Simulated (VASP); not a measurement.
The system is YbAl3.

```
CELL_PARAMETERS angstrom
4.29210 0.00000 0.00000
0.00000 4.29210 0.00000
0.00000 0.00000 4.29210
ATOMIC_POSITIONS crystal
Yb 0.00000 0.00000 0.00000
Al 0.50000 0.00000 0.50000
Al 0.50000 0.50000 0.00000
Al 0.00000 0.50000 0.50000
```

The cell comes from a database or a generator and needn't be the stable form of this composition.

| Item | Value |
| --- | --- |
| Program | VASP 6.6.1 |
| Task | relaxation of cell and atoms |
| Functional | BLYP |
| Dispersion | D4 |
| Potentials or basis | VASP PAW PBE potentials, release 64 (Yb, Al) |
| Cutoff | 600 eV |
| k mesh | 6 × 6 × 6 |
| Occupations | fermi-dirac, width 0.05 eV |
| Spin | collinear spin, ferromagnetic start |
| Starting moments | [1.0, 0.0, 0.0, 0.0] μB |

At the start: pressure -4.2 GPa; volume 19.77 Å³/atom.

Problem. How do energy, volume and symmetry change on relaxing?

Solution. Over 7 steps the energy falls by 19.6 meV/atom and the volume is 18.42 Å³/atom (-6.8 %); space group Pm-3m (No. 221, to 0.05 Å); moment 0.00 μB per cell.

The path:
```tsv
step	energy change (eV)	largest force (eV/Å)	pressure (GPa)	volume (Å³)
1	0.0000	0.0000	-4.20	79.07
2	-0.0784	0.0000	0.42	73.28
3	-0.0785	0.0000	-0.24	73.66
4	-0.0785	0.0000	0.40	73.52
5	-0.0778	0.0000	-0.41	74.01
6	-0.0783	0.0000	-0.19	73.76
7	-0.0784	0.0000	-0.08	73.69
```

Final structure:
```xyz
4
Lattice="4.1924 0.0000 0.0000 0.0000 4.1924 0.0000 0.0000 0.0000 4.1924" Properties=species:S:1:pos:R:3 pbc="T T T"
Yb    0.0000    0.0000    0.0000
Al    2.0962    0.0000    2.0962
Al    2.0962    2.0962    4.1924
Al    0.0000    2.0962    2.0962
```

Caveat: the PAW data sets were made with another functional, which shifts forces and pressure a little; without U or exact exchange the f levels are misplaced, which can shift volumes; pairwise dispersion overbinds metals, which lowers pressure and volume.

Run time: the BLYP+D4 cell relaxation behind this (4 atoms in its input) took 20 min on one MPI rank of Intel Xeon Platinum 8259CL (Skylake/Cascade Lake). Command: `mpirun -np 1 vasp_std > vasp.out`. The host was shared with other jobs, which can slow a run.
